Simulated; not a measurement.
Input deck for the program, then the block of the output on the nuclei.

The start is a COD entry.

```yaml
crystal:
  lattice:
    - [4.28, 0.0, 0.0]
    - [0.0, 12.9, 0.0]
    - [-1.5846074535, 0.0, 10.9964139254]
  atoms:
    - { symbol: K, position: [0.685, 0.8537, 0.5299] }
    - { symbol: K, position: [0.315, 0.3537, 0.9701] }
    - { symbol: K, position: [0.315, 0.1463, 0.4701] }
    - { symbol: K, position: [0.685, 0.6463, 0.0299] }
    - { symbol: Pd, position: [0.0, 0.0, 0.0] }
    - { symbol: Pd, position: [0.0, 0.5, 0.5] }
    - { symbol: C, position: [0.034, 0.9246, 0.2739] }
    - { symbol: C, position: [0.966, 0.4246, 0.2261] }
    - { symbol: C, position: [0.966, 0.0754, 0.7261] }
    - { symbol: C, position: [0.034, 0.5754, 0.7739] }
    - { symbol: C, position: [0.217, 0.8453, 0.7984] }
    - { symbol: C, position: [0.783, 0.3453, 0.7016] }
    - { symbol: C, position: [0.783, 0.1547, 0.2016] }
    - { symbol: C, position: [0.217, 0.6547, 0.2984] }
    - { symbol: S, position: [0.121, 0.8363, 0.9358] }
    - { symbol: S, position: [0.879, 0.3363, 0.5642] }
    - { symbol: S, position: [0.879, 0.1637, 0.0642] }
    - { symbol: S, position: [0.121, 0.6637, 0.4358] }
    - { symbol: S, position: [0.765, 0.9066, 0.1499] }
    - { symbol: S, position: [0.235, 0.4066, 0.3501] }
    - { symbol: S, position: [0.235, 0.0934, 0.8501] }
    - { symbol: S, position: [0.765, 0.5934, 0.6499] }
    - { symbol: "N", position: [0.274, 0.8497, 0.6922] }
    - { symbol: "N", position: [0.726, 0.3497, 0.8078] }
    - { symbol: "N", position: [0.726, 0.1503, 0.3078] }
    - { symbol: "N", position: [0.274, 0.6503, 0.1922] }
    - { symbol: "N", position: [0.202, 0.9359, 0.3637] }
    - { symbol: "N", position: [0.798, 0.4359, 0.1363] }
    - { symbol: "N", position: [0.798, 0.0641, 0.6363] }
    - { symbol: "N", position: [0.202, 0.5641, 0.8637] }
kpoints:
  mp_grid: { grid: [7, 3, 3] }
scf:
  occupations: { method: fermi_dirac, width: 0.02 }
hamiltonian:
  xc: pbe
  pseudopotentials: { kind: paw }
output:
  forces: true
  stress: true
  populations: true
  efg:
    quadrupole_moments_barn: { K: 0.0603, Pd: 0.66, S: -0.0694, "N": 0.02044 }
    contact_densities: true
relax:
  f_tol: 0.02
  max_steps: 60
```

```sh
dft run input.yaml --threads 1 --pin off --max-ram 3072MiB --backend cpu --events-out ev --progress --plain --runs-dir out
```

The run relaxes the ions first, and the block belongs to the relaxed positions.

Of the output, the block on the nuclei alone is shown; the set-up, the SCF iterations, energies, forces and stress are cut. One atom of each set with nearly equal values is shown.

```
--- PAW observables at the nuclei: V_zz in 10²¹ V/m², potentials from the cell's mean, atoms counted from 1 ---
  atom   1  K  V_zz =    -1.206050   η = 0.7745   by run symmetry: allowed   C_q = -1.7585 MHz
            electrostatic potential = -2063.114383 V   contact ρ = 34766.696744 e/Å³
  atom   5  Pd V_zz =    -9.895557   η = 0.3462   by run symmetry: allowed   C_q = -157.9205 MHz
            electrostatic potential = -7237.865481 V   contact ρ = 865646.323469 e/Å³
  atom   7  C  V_zz =    -2.924105   η = 0.0517   by run symmetry: allowed
            electrostatic potential = -409.527423 V   contact ρ = 869.577368 e/Å³
  atom  11  C  V_zz =    -2.735385   η = 0.0910   by run symmetry: allowed
            electrostatic potential = -409.664302 V   contact ρ = 869.507414 e/Å³
  atom  15  S  V_zz =   +20.988291   η = 0.7051   by run symmetry: allowed   C_q = -35.2201 MHz
            electrostatic potential = -1628.281132 V   contact ρ = 19768.553572 e/Å³
  atom  19  S  V_zz =   +20.630683   η = 0.8804   by run symmetry: allowed   C_q = -34.6200 MHz
            electrostatic potential = -1628.338109 V   contact ρ = 19769.356934 e/Å³
  atom  23  N  V_zz =    -5.686683   η = 0.4863   by run symmetry: allowed   C_q = -2.8106 MHz
            electrostatic potential = -510.029700 V   contact ρ = 1417.890819 e/Å³
  atom  27  N  V_zz =    -5.223969   η = 0.5664   by run symmetry: allowed   C_q = -2.5819 MHz
            electrostatic potential = -509.933543 V   contact ρ = 1417.583073 e/Å³
```

The relaxation (7 steps) took 13 min of wall time (13 min of CPU time) and 1.8 GiB at its peak, on 1 thread of Arm Neoverse V2 (aarch64; 60 cores open to the job, memory cap 3.0 GiB, no GPU), a shared host with a load of 0.7 a core.

Without spin–orbit coupling (the program notes it for Pd) the gradients can shift by some per cent, and by up to a factor of two, as the program warns. With these PAW files V_zz is typically within 2 to 3 % of all-electron values, but misses above 10 % occur on Pd. The database positions were far from equilibrium, so the relaxed structure may not be the compound's real one.
